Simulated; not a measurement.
C2H2 on a (111) slab of ZnSe (F-43m (No. 216)), 4 planes, outer planes Zn (top) and Se (bottom), 1 a cell of 55.4 Å², relaxed and still whole (its atoms last):

```
CELL_PARAMETERS angstrom
7.99728 0.00000 0.00000
-3.99864 6.92585 0.00000
0.00000 0.00000 23.29490
ATOMIC_POSITIONS crystal
Se 0.50000 0.00000 0.34342
Se 0.50000 0.50000 0.34342
Se 0.00000 0.00000 0.34342
Se 0.00000 0.50000 0.34342
Zn 0.16667 0.83333 0.37846
Zn 0.16667 0.33333 0.37846
Zn 0.66667 0.83333 0.37846
Zn 0.66667 0.33333 0.37846
Se 0.74518 0.75434 0.49134
Se 0.74406 0.25729 0.49191
Se 0.24296 0.75568 0.49197
Se 0.24551 0.25531 0.49220
Zn 0.41226 0.58762 0.46057
Zn 0.41352 0.08621 0.45934
Zn 0.91376 0.58652 0.45820
Zn 0.91267 0.08771 0.46106
C 0.59082 0.89549 0.62659
C 0.51496 0.99338 0.62463
H 0.65802 0.80840 0.62750
H 0.44730 0.07982 0.62230
```

All numbers below come from DFT PBE+D3(BJ), scalar-relativistic, plane waves, PAW. Plane waves to 420 eV, a k mesh through Γ of 2×2×1 on the computed 20-atom cell and Gaussian smearing (0.05 eV); no spin polarisation. A dipole correction removes the field between periodic images along c.

It binds with 0.29 eV a molecule against the clean slab and the free molecule (no zero-point or thermal terms); its shortest contact is H–Se 3.32 Å. Take first-order desorption with no barrier to adsorption, no reaction on the face and an assumed prefactor of 10^13 s⁻¹.

Q: How long does a molecule stay at 473 K?

A: τ = ν⁻¹·exp(E/k_BT) with k_BT = 0.0408 eV: E/k_BT = 7.1, so τ ≈ 1×10^-10 s. At about one hit a site a second (10⁻⁶ mbar) the coverage is near τ × 1 s⁻¹, so a layer needs more than atmospheric pressure.

Q: Where does its peak lie in a desorption experiment heated at 1 K/s?

A: The peak obeys E/(k_B·T_p²) = (ν/β)·exp(−E/k_BT_p). Solving gives T_p ≈ 108 K (E/k_BT_p = 31.2). An error of 0.1 eV in E moves it by about 37 K, and larger molecules have larger prefactors, which lowers it.

Q: Is this physisorption or chemisorption?

A: The tightest contact, C–Se 3.67 Å, is 1.87 times the sum of covalent radii, and deformation and lateral interaction add up to -0.11 eV; under 0.01 e cross the plane between them. This is physisorption.

The clean reference is an ideal cut relaxed in this small cell. Real faces with dangling bonds reconstruct or are passivated, and a lower clean face would weaken the binding, shorten τ and lower T_p.

Wall times, where recorded: PBE+D3(BJ) cell relaxation (2 atoms), 17 s; PBE+D3(BJ) single point (3 runs, 4 to 20 atoms), 14 to 50 s each; PBE+D3(BJ) relaxation (4 runs, 4 to 20 atoms), 10 s to 17 min each. They ran on 4 threads of Arm Neoverse V1 or Intel Xeon at 2.5 GHz (Skylake/Cascade Lake). Launch command of the longest: `dft run input.yaml --threads 4 --pin off --max-ram 10240MiB --backend cpu --events-out ev --progress --plain --runs-dir out`. The times give a sense of scale, and aren't a controlled comparison. The hosts were shared, and the program was a development build.
